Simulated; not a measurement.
The calculation used DFT PBE, scalar-relativistic, plane waves, PAW. All cells share a 420 eV cutoff and Γ-centred k meshes spaced at most about 0.3 Å⁻¹ (about 0.25 or finer for metals, 2π included). No spin polarisation.

These are static total energies at zero pressure.

Compare these two cells of LuH₃, each relaxed at this level.

1.

```yaml
crystal:
  lattice:
    - [4.00879, 0.00000, 0.00000]
    - [0.00000, 4.00879, 0.00000]
    - [0.00000, 0.00000, 4.00879]
  atoms:
    - { symbol: Lu, position: [0.50000, 0.50000, 0.50000] }
    - { symbol: Lu, position: [0.00000, 0.00000, 0.00000] }
    - { symbol: H, position: [0.00000, 0.50000, 0.75000] }
    - { symbol: H, position: [0.00000, 0.50000, 0.25000] }
    - { symbol: H, position: [0.25000, 0.00000, 0.50000] }
    - { symbol: H, position: [0.75000, 0.00000, 0.50000] }
    - { symbol: H, position: [0.50000, 0.25000, 0.00000] }
    - { symbol: H, position: [0.50000, 0.75000, 0.00000] }
```

2.

```yaml
crystal:
  lattice:
    - [3.09934, -3.15306, 0.00000]
    - [3.09934, 3.15306, 0.00000]
    - [0.00000, 0.00000, 3.53733]
  atoms:
    - { symbol: Lu, position: [0.24794, 0.75206, 0.75000] }
    - { symbol: Lu, position: [0.75206, 0.24794, 0.25000] }
    - { symbol: H, position: [0.95132, 0.69740, 0.25000] }
    - { symbol: H, position: [0.30260, 0.04868, 0.25000] }
    - { symbol: H, position: [0.04868, 0.30260, 0.75000] }
    - { symbol: H, position: [0.69740, 0.95132, 0.75000] }
    - { symbol: H, position: [0.42246, 0.57754, 0.25000] }
    - { symbol: H, position: [0.57754, 0.42246, 0.75000] }
```

Question: Which form is favoured at zero pressure, and by what margin per atom?

Answer: They are level within the accuracy (6 meV/atom apart, with cell 1 the lower in these runs). Cell 1 has the A15 type, space group Pm-3n (No. 223), 8.1 Å³/atom and a gap of 0.47 eV on its mesh; cell 2 has space group Cmcm (No. 63), 8.6 Å³/atom and no gap. Counting H atoms around Lu (those within 1.25 times the shortest such distance or 1.15 times the sum of covalent radii, 1.27 where that leaves under three), cell 1 has Lu 12 and cell 2 has Lu 9. Both come from invented guesses. The lowest form computed isn't among them: it has space group P-3c1 (No. 165), 8.7 Å³/atom, is reached from a Materials Project cell and lies 72 meV/atom below the best shown.

The k mesh leaves some 4 meV/atom of noise in the energy of each metallic cell. Kohn–Sham gaps at this level usually fall short of measured ones. The zero gap of Cmcm may come from the functional, which often closes small gaps. With hydrogen, zero-point motion can shift such differences by 10 meV/atom or more. Cells relaxed within their symmetry can be saddle points. Some structure types and database cells were kept out of the candidates from the start, so a known form may be missing.
